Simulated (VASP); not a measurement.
# AlP (F-43m) in VASP: notebook

Aim: see how the results for AlP move with the level of theory and the settings. Levels: RPBE+D3(BJ), LDA. Tasks: single point.

All numbers are computed with VASP 6.6.1; they aren't measurements. Logs are shortened: lines on timing, memory, paths and dates and some standing lists are left out, and cuts for length are marked.

**The experiment to reproduce.**

A printed reference work, data compilation reports, for a bulk crystal of AlP at 4.2 K: band gap 2.505 eV (indirect).

The results are compared with them further down.

## Step 1: The cell of the first run

The structure is cubic, space group F-43m (No. 216). Conventional cell: a = 5.523 Å, b = 5.523 Å, c = 5.523 Å, α = 90.00°, β = 90.00°, γ = 90.00°. Within 3.2 Å of P (site symmetry -43m) lie 4 Al at 2.39 Å. Within 3.2 Å of Al (site symmetry -43m) lie 4 P at 2.39 Å.

## Step 2: Single point, RPBE+D3(BJ)

The input, INCAR:

```
PREC     = Accurate       # precision mode
ENCUT    = 500            # plane-wave cutoff, eV
EDIFF    = 1E-6           # SCF threshold, eV
ISMEAR   = 1              # smearing method
SIGMA    = 0.05           # smearing width, eV
LREAL    = False          # projectors in reciprocal space
LASPH    = True           # aspherical terms in the spheres
NELM     = 120            # most SCF steps
ALGO     = Normal         # electronic algorithm
ISIF     = 2              # what is computed and relaxed
LWAVE    = False          # write WAVECAR
LCHARG   = True           # write CHGCAR
GGA      = RP             # functional
IVDW     = 12             # dispersion correction
LELF     = True           # ELF
LVHAR    = True         
NBANDS   = 11             # bands
GGA_COMPAT= False
```

The input, KPOINTS:

```
Automatic mesh
0
Gamma
  8 8 8
```

The input, POSCAR:

```
AlP
1.0
    0.0000000000      2.7613659551      2.7613659551
    2.7613659551      0.0000000000      2.7613659551
    2.7613659551      2.7613659551      0.0000000000
P Al
1 1
Direct
    0.7500000000      0.7500000000      0.7500000000
    0.0000000000      0.0000000000      0.0000000000
```

Potentials or basis: VASP PAW PBE potentials, release 64 (P, Al).

Launch:

```sh
$ cat potpaw_PBE.64/P/POTCAR potpaw_PBE.64/Al/POTCAR > POTCAR
$ mpirun -np 1 vasp_std > vasp.out
```

OUTCAR:

```text
PREC = Accurate
   ENCUT = 500
   EDIFF = 1E-6
   ISMEAR = 1
   LREAL = False
   LASPH = True
   NELM = 120
   ISIF = 2
   GGA = RP
   IVDW = 12
 IVDW          = 12

 ion  position               nearest neighbor table
   1  0.750  0.750  0.750-   2 2.39   2 2.39   2 2.39   2 2.39
   2  0.000  0.000  0.000-   1 2.39   1 2.39   1 2.39   1 2.39

  LATTYP: Found a face centered cubic cell.
 ALAT       =     5.5227319102

  Lattice vectors:

 A1 = (   0.0000000000,   2.7613659551,   2.7613659551)
 A2 = (   2.7613659551,   0.0000000000,   2.7613659551)
 A3 = (   2.7613659551,   2.7613659551,   0.0000000000)

Analysis of symmetry for initial positions (statically):
=====================================================================
 Subroutine PRICEL returns:
 Original cell was already a primitive cell.

 Routine SETGRP: Setting up the symmetry group for a
 face centered cubic supercell.

 Subroutine GETGRP returns: Found 24 space group operations
 (whereof 24 operations were pure point group operations)
 out of a pool of 48 trial point group operations.

The static configuration has the point symmetry T_d .

Analysis of symmetry for dynamics (positions and initial velocities):
=====================================================================
 Subroutine PRICEL returns:
 Original cell was already a primitive cell.

 Routine SETGRP: Setting up the symmetry group for a
 face centered cubic supercell.

 Subroutine GETGRP returns: Found 24 space group operations
 (whereof 24 operations were pure point group operations)
 out of a pool of 48 trial point group operations.

The dynamic configuration has the point symmetry T_d .

 Subroutine INISYM returns: Found 24 space group operations
 (whereof 24 operations are pure point group operations),
 and found     1 'primitive' translations

----------------------------------------------------------------------------------------

                                     Primitive cell

  volume of cell :      42.1116

  direct lattice vectors                    reciprocal lattice vectors
     0.000000000  2.761365955  2.761365955    -0.181069807  0.181069807  0.181069807
     2.761365955  0.000000000  2.761365955     0.181069807 -0.181069807  0.181069807
     2.761365955  2.761365955  0.000000000     0.181069807  0.181069807 -0.181069807

  length of vectors
     3.905161184  3.905161184  3.905161184     0.313622105  0.313622105  0.313622105

  position of ions in fractional coordinates (direct lattice)
     0.750000000  0.750000000  0.750000000
     0.000000000  0.000000000  0.000000000

  ion indices of the primitive-cell ions
   primitive index   ion index
                 1           1
                 2           2

----------------------------------------------------------------------------------------

 KPOINTS: Automatic mesh

Automatic generation of k-mesh.
 Grid dimensions read from file:
 generate k-points for:    8    8    8

 Generating k-lattice:

  Cartesian coordinates                     Fractional coordinates (reciprocal lattice)
    -0.022633726  0.022633726  0.022633726     0.125000000  0.000000000  0.000000000
     0.022633726 -0.022633726  0.022633726     0.000000000  0.125000000  0.000000000
     0.022633726  0.022633726 -0.022633726     0.000000000  0.000000000  0.125000000

  Length of vectors
     0.039202763  0.039202763  0.039202763

  Shift w.r.t. Gamma in fractional coordinates (k-lattice)
     0.000000000  0.000000000  0.000000000

 Subroutine IBZKPT returns following result:
 ===========================================

 Found     29 irreducible k-points:

 Following reciprocal coordinates:
            Coordinates               Weight
  0.000000  0.000000  0.000000      1.000000
  0.125000  0.000000  0.000000      8.000000
  0.250000  0.000000  0.000000      8.000000
  0.375000  0.000000  0.000000      8.000000
  0.500000  0.000000  0.000000      4.000000
  0.125000  0.125000  0.000000      6.000000
[... 16 lines left out ...]
  0.500000  0.250000  0.125000     48.000000
 -0.375000  0.250000  0.125000     24.000000
 [... further k-points ...]
   k-points           NKPTS =     29   k-points in BZ     NKDIM =     29   number of bands    NBANDS=     11
   number of dos      NEDOS =    301   number of ions     NIONS =      2
   total plane-waves  NPLWV =  21952
   dimension x,y,z NGX =    28 NGY =   28 NGZ =   28
   dimension x,y,z NGXF=    56 NGYF=   56 NGZF=   56
   ions per type =               1   1
   NGX,Y,Z   is equivalent  to a cutoff of  11.92, 11.92, 11.92 a.u.
   NGXF,Y,Z  is equivalent  to a cutoff of  23.84, 23.84, 23.84 a.u.
 SYSTEM =  unknown system
   PREC   = accura    normal or accurate (medium, high low for compatibility)
   ISTART =      0    job   : 0-new  1-cont  2-samecut
   ICHARG =      2    charge: 1-file 2-atom 10-const
   ISPIN  =      1    spin polarized calculation?
   LNONCOLLINEAR =      F non collinear calculations
   LSORBIT =      F    spin-orbit coupling
   LASPH  =      T    aspherical Exc in radial PAW
   ENCUT  =  500.0 eV  36.75 Ry    6.06 a.u.   7.12  7.12  7.12*2*pi/ulx,y,z
   NELM   =    120;   NELMIN=  2; NELMDL= -5     # of ELM steps
   EDIFF  = 0.1E-05   stopping-criterion for ELM
   LREAL  =      F    real-space projection
   EDIFFG = 0.1E-04   stopping-criterion for IOM
   NSW    =      0    number of steps for IOM
   IBRION =     -1    ionic relax: 0-MD 1-quasi-New 2-CG
   NFREE  =      0    steps in history (QN), initial steepest desc. (CG)
   ISIF   =      2    stress and relaxation
   ISYM   =      2    0-nonsym 1-usesym 2-fastsym
   POTIM  = 0.5000    time-step for ionic-motion
   TEBEG  =    0.0;   TEEND  =   0.0 temperature during run
   PSTRESS=    0.0 pullay stress
   NELECT =       8.0000    total number of electrons
   NUPDOWN=      -1.0000    fix difference up-down
   EMIN   =  10.00;   EMAX   =-10.00  energy-range for DOS
   EFERMI =   0.00;   METHOD = LEGACY
   ISMEAR =     1;   SIGMA  =   0.05  broadening in eV -4-tet -1-fermi 0-gaus
   EFERMI_NEDOS =   21; number of points for ismear=-14 and -15
   IALGO  =     38    algorithm
   IMIX   =      4    mixing-type and parameters
     AMIX     =   0.40;   BMIX     =  1.00
     AMIX_MAG =   1.60;   BMIX_MAG =  1.00
  volume/ion in A,a.u.               =      21.06       142.09
  Fermi-wavevector in a.u.,A,eV,Ry     =   0.941104  1.778428 12.050359  0.885676
  Thomas-Fermi vector in A             =   2.068582
   LORBIT       =      0    0 simple, 1 ext, 2 COOP (PROOUT), +10 PAW based schemes
   GGA     = RP    functional components
   LHFCALC =     F    Hartree Fock is set to
   AEXX    =    0.0000 exact exchange contribution
   IVDW    =    12    specifies the selected vdW correction
   LEPSILON=     F    determine dielectric tensor
   LRPA    =     F    only Hartree local field effects (RPA)
 non-spin polarized calculation
 Methfessel and Paxton  Order N= 1 SIGMA  =   0.05
  energy-cutoff  :      500.00
  volume of cell :       42.11
 maximum number of plane-waves:      1090
   NGX = 15   NGY = 15   NGZ = 15

 number of electron       8.0000001 magnetization

 Free energy of the ion-electron system (eV)
  ---------------------------------------------------
  ext. energy  EPLUGINS =         0.00000000
  ---------------------------------------------------
  free energy    TOTEN  =        -9.83401951 eV

  energy without entropy =       -9.83403651  energy(sigma->0) =       -9.83402518

 E-fermi :   4.3881     XC(G=0):  -8.9517

 val. band max:        4.3460291344   @ k =   0.0000   0.0000   0.0000
 cond. band min:       6.0752873186   @ k =   0.5000   0.5000   0.0000
 fundamental gap:      1.7292581842
 Fermi energy:         4.3881206432

 k-point     1 :       0.0000    0.0000    0.0000
  band No.  band energies     occupation
      1      -6.9402      2.00000
      2       4.3460      1.99998
      3       4.3460      1.99998
      4       4.3460      1.99998
      5       7.5013      0.00000
      6       8.8918      0.00000
      7       8.8918      0.00000
      8       8.8918      0.00000
      9      13.1126      0.00000
     10      13.1126      0.00000
     11      14.6346      0.00000

 k-point     2 :       0.1250    0.0000    0.0000
  band No.  band energies     occupation
      1      -6.7751      2.00000
      2       3.1536      2.00000
      3       4.2036      2.00000
      4       4.2036      2.00000
      5       7.9586      0.00000
      6       9.1657      0.00000
      7       9.1657      0.00000
      8       9.3709      0.00000
      9      12.6571      0.00000
     10      12.6571      0.00000
     11      15.2619      0.00000

 k-point     3 :       0.2500    0.0000    0.0000
  band No.  band energies     occupation
      1      -6.3122      2.00000
      2       1.2646      2.00000
      3       3.9189      2.00000
      4       3.9189      2.00000
      5       7.6285      0.00000
      6       9.4760      0.00000
      7       9.4760      0.00000
      8      11.1638      0.00000
      9      12.6380      0.00000
     10      12.6380      0.00000
     11      14.7483      0.00000

 k-point     4 :       0.3750    0.0000    0.0000
  band No.  band energies     occupation
      1      -5.6963      2.00000
      2      -0.3139      2.00000
      3       3.6897      2.00000
      4       3.6897      2.00000
      5       7.2649      0.00000
      6       9.3170      0.00000
      7       9.3170      0.00000
      8      12.4946      0.00000
      9      13.9777      0.00000
     10      13.9777      0.00000
     11      14.9216      0.00000
[... 239 lines left out ...]
 k-point    22 :       0.3750    0.2500    0.1250
  band No.  band energies     occupation
      1      -5.9213      2.00000
      2       0.9302      2.00000
      3       2.5375      2.00000
      4       3.4682      2.00000
      5       8.2294      0.00000
      6       9.1187      0.00000
      7       9.8102      0.00000
      8      11.0845      0.00000
      9      12.6120      0.00000
     10      15.0041      0.00000
     11      17.1121      0.00000

 k-point    23 :       0.5000    0.2500    0.1250
  band No.  band energies     occupation
      1      -5.3595      2.00000
      2      -0.1317      2.00000
      3       1.9900      2.00000
      4       3.1048      2.00000
      5       8.3233      0.00000
      6       9.1424      0.00000
      7      10.3507      0.00000
      8      11.3949      0.00000
      9      13.7202      0.00000
     10      15.5633      0.00000
     11      17.0450      0.00000

 k-point    24 :      -0.3750    0.2500    0.1250
  band No.  band energies     occupation
      1      -5.0567      2.00000
      2      -0.6582      2.00000
      3       1.8562      2.00000
      4       2.9272      2.00000
      5       8.3148      0.00000
      6       8.9001      0.00000
      7      11.1605      0.00000
      8      11.9957      0.00000
      9      13.2490      0.00000
     10      15.7202      0.00000
     11      16.8837      0.00000

 [... further k-points ...]

------------------------ aborting loop because EDIFF is reached ----------------------------------------

 Edisp (eV)   -2.29248

 E8    (eV) :    -1.3729

  FORCE on cell =-STRESS in cart. coord.  units (eV):
  Direction    XX          YY          ZZ          XY          YZ          ZX
  --------------------------------------------------------------------------------------
  -------------------------------------------------------------------------------------
  Total      -2.38824    -2.38824    -2.38824    -0.00000    -0.00000     0.00000
  in kB     -90.86295   -90.86295   -90.86295    -0.00000    -0.00000     0.00000
  external pressure =      -90.86 kB  Pullay stress =        0.00 kB

 VOLUME and BASIS-vectors are now :
 -----------------------------------------------------------------------------
  energy-cutoff  :      500.00
  volume of cell :       42.11
      direct lattice vectors                 reciprocal lattice vectors
     0.000000000  2.761365955  2.761365955    -0.181069807  0.181069807  0.181069807
     2.761365955  0.000000000  2.761365955     0.181069807 -0.181069807  0.181069807
     2.761365955  2.761365955  0.000000000     0.181069807  0.181069807 -0.181069807

 POSITION                                       TOTAL-FORCE (eV/Angst)
 -----------------------------------------------------------------------------------
      4.14205      4.14205      4.14205        -0.000000      0.000000      0.000000
      0.00000      0.00000      0.00000         0.000000     -0.000000     -0.000000
 -----------------------------------------------------------------------------------
    total drift:                                0.000000      0.000000      0.000000

  FREE ENERGIE OF THE ION-ELECTRON SYSTEM (eV)
  ---------------------------------------------------
  free  energy   TOTEN  =       -12.1265020693 eV

  energy  without entropy=      -12.1265190738  energy(sigma->0) =      -12.12650774
```

It took 26 s on 1 thread of Intel Xeon 8259CL, shared host; peak memory 0.16 GiB.

Results:

```yaml
Free_energy: -12.1265 eV
Pressure: -9.1 GPa
Band_gap_on_the_k_mesh: 1.73 eV (least direct gap 3.16 eV)
Dispersion_energy_per_atom: -1.146 eV
```

Caveat: the cell stands under tension; the dispersion term is far too large for a dense solid, which distorts pressure and volume; the PAW data sets were made with another functional, which shifts forces and pressure a little. A k mesh can miss the band edges.

## Step 3: Single point, RPBE+D3(BJ)

This run uses another cell than the first one, of 21.46 Å³/atom.

The input, INCAR:

```
ALGO = Normal
EDIFF = 1E-6
ENCUT = 500
GGA = RP
GGA_COMPAT = False
ISIF = 2
ISMEAR = 1
IVDW = 12
LASPH = True
LCHARG = False
LREAL = False
LWAVE = False
NBANDS = 11
NELM = 120
PREC = Accurate
SIGMA = 0.05
```

The input, KPOINTS:

```
k-points
0
Gamma
  8 8 8
```

The input, POSCAR:

```
AlP
1.0
    0.0000000000      2.7789547475      2.7789547475
    2.7789547475      0.0000000000      2.7789547475
    2.7789547475      2.7789547475      0.0000000000
P Al
1 1
Direct
    0.7500000000      0.7500000000      0.7500000000
    0.0000000000      0.0000000000      0.0000000000
```

Potentials or basis: VASP PAW PBE potentials, release 64 (P, Al).

Launch:

```sh
$ cat potpaw_PBE.64/P/POTCAR potpaw_PBE.64/Al/POTCAR > POTCAR
$ mpirun -np 1 vasp_std > vasp.out
```

Wall time 30 s (1 thread of Intel Xeon 8259CL, shared host); peak memory 0.17 GiB.

Results (log left out):

* Free energy: -12.0778 eV
* Pressure: -10.2 GPa
* Band gap on the k mesh: 1.77 eV (least direct gap 3.00 eV)
* Dispersion energy per atom: -1.122 eV

Levels at points of the mesh, in eV from the valence-band top:
| k point | band 1 | band 2 | band 3 | band 4 | band 5 | band 6 | band 7 | band 8 |
| --- | --- | --- | --- | --- | --- | --- | --- | --- |
| (0.00, 0.00, 0.00) | -11.18 | 0.00 | 0.00 | 0.00 | 3.00 | 4.52 | 4.52 | 4.52 |
| (0.50, 0.00, 0.00) | -9.64 | -5.26 | -0.73 | -0.73 | 2.72 | 4.83 | 4.83 | 8.26 |
| (0.50, 0.50, 0.00) | -9.03 | -5.09 | -1.98 | -1.98 | 1.77 | 2.56 | 10.70 | 10.70 |

Caveat: the cell stands under tension; the dispersion term is far too large for a dense solid, which distorts pressure and volume; the PAW data sets were made with another functional, which shifts forces and pressure a little.

## Step 4: Single point, LDA, collinear spin

This run uses another cell than the first one, of 20.25 Å³/atom.

The input, INCAR:

```
SYSTEM = AlP
  ALGO = Normal
  EDIFF = 1E-6
  ENCUT = 500
  GGA = CA
  GGA_COMPAT = .False.
  ISIF = 2
  ISMEAR = -1
  ISPIN = 2
  LASPH = .True.
  LCHARG = .False.
  LORBIT = 11
  LREAL = .False.
  LWAVE = .False.
  MAGMOM = 0.5 0
  NBANDS = 15
  NELM = 200
  PREC = Accurate
  SIGMA = 0.01
```

The input, KPOINTS:

```
k-points
0
Gamma
  8 8 8
  0 0 0
```

The input, POSCAR:

```
AlP
1.0
    0.0000000000      2.7255000000      2.7255000000
    2.7255000000      0.0000000000      2.7255000000
    2.7255000000      2.7255000000      0.0000000000
P Al
1 1
Direct
    0.7500000000      0.7500000000      0.7500000000
    0.0000000000      0.0000000000      0.0000000000
```

Potentials or basis: VASP PAW LDA potentials, release 64 (P, Al).

Launch:

```sh
$ cat potpaw_LDA.64/P/POTCAR potpaw_LDA.64/Al/POTCAR > POTCAR
$ mpirun -np 1 vasp_std > vasp.out
```

Wall time 49 s (1 thread of Intel Xeon 8259CL, shared host); peak memory 0.15 GiB.

The run converged. Its results:

| Quantity | Value |
| --- | --- |
| Free energy | -11.4114 eV |
| Pressure | -0.8 GPa |
| Band gap on the k mesh | 1.43 eV (least direct gap 3.16 eV) |
| Net moment | 0.00 μB per cell |
| Valence electrons inside the program's atomic spheres | P 2.61; Al 0.80 |

Levels at points of the mesh, in eV from the valence-band top:
Spin up:
| k point | band 1 | band 2 | band 3 | band 4 | band 5 | band 6 | band 7 | band 8 | band 9 |
| --- | --- | --- | --- | --- | --- | --- | --- | --- | --- |
| (0.00, 0.00, 0.00) | -11.53 | 0.00 | 0.00 | 0.00 | 3.16 | 4.48 | 4.48 | 4.48 | 8.82 |
| (0.50, 0.00, 0.00) | -9.82 | -5.60 | -0.77 | -0.77 | 2.69 | 4.73 | 4.73 | 8.08 | 11.52 |
| (0.50, 0.50, 0.00) | -9.15 | -5.37 | -2.13 | -2.13 | 1.43 | 2.33 | 10.93 | 10.93 | 11.88 |
Spin down:
| k point | band 1 | band 2 | band 3 | band 4 | band 5 | band 6 | band 7 | band 8 |
| --- | --- | --- | --- | --- | --- | --- | --- | --- |
| (0.00, 0.00, 0.00) | -11.53 | 0.00 | 0.00 | 0.00 | 3.16 | 4.48 | 4.48 | 4.48 |
| (0.50, 0.00, 0.00) | -9.82 | -5.60 | -0.77 | -0.77 | 2.69 | 4.73 | 4.73 | 8.08 |
| (0.50, 0.50, 0.00) | -9.15 | -5.37 | -2.13 | -2.13 | 1.43 | 2.33 | 10.93 | 10.93 |

## Step 5: Overview

| level | potentials or basis | spin | cell | smearing | gap on the mesh (eV) | pressure (GPa) |
| --- | --- | --- | --- | --- | --- | --- |
| RPBE+D3(BJ) | VASP PAW PBE potentials, release 64 (P, Al) | off | a = 3.905 Å, angles 60.0°, 2 atoms | methfessel-paxton 0.05 eV | 1.73 | -9.1 |
| RPBE+D3(BJ) | VASP PAW PBE potentials, release 64 (P, Al) | off | a = 3.930 Å, angles 60.0°, 2 atoms | methfessel-paxton 0.05 eV | 1.77 | -10.2 |
| LDA | VASP PAW LDA potentials, release 64 (P, Al) | collinear | a = 3.854 Å, angles 60.0°, 2 atoms | fermi-dirac 0.01 eV | 1.43 | -0.8 |

Alike in all rows: task single point; k mesh 8 × 8 × 8; cutoff (eV) 500.

Caveats: the cell stands under tension (at least some runs); the dispersion term is far too large for a dense solid, which distorts pressure and volume (at least some runs); the PAW data sets were made with another functional, which shifts forces and pressure a little (at least some runs).

Total energies depend on the potentials used, so only differences within one code and one set of settings carry meaning.

## Step 6: Against experiment

Step 4. Against the measured gap of AlP, 2.505 eV (indirect; 4.2 K; a printed reference work, data compilation), the calculated 1.43 eV is off by -1.07 eV. The value is that of LDA on a finite k mesh, which can miss the band edges, without temperature or zero-point motion. Semilocal functionals fall short of measured gaps as a rule.
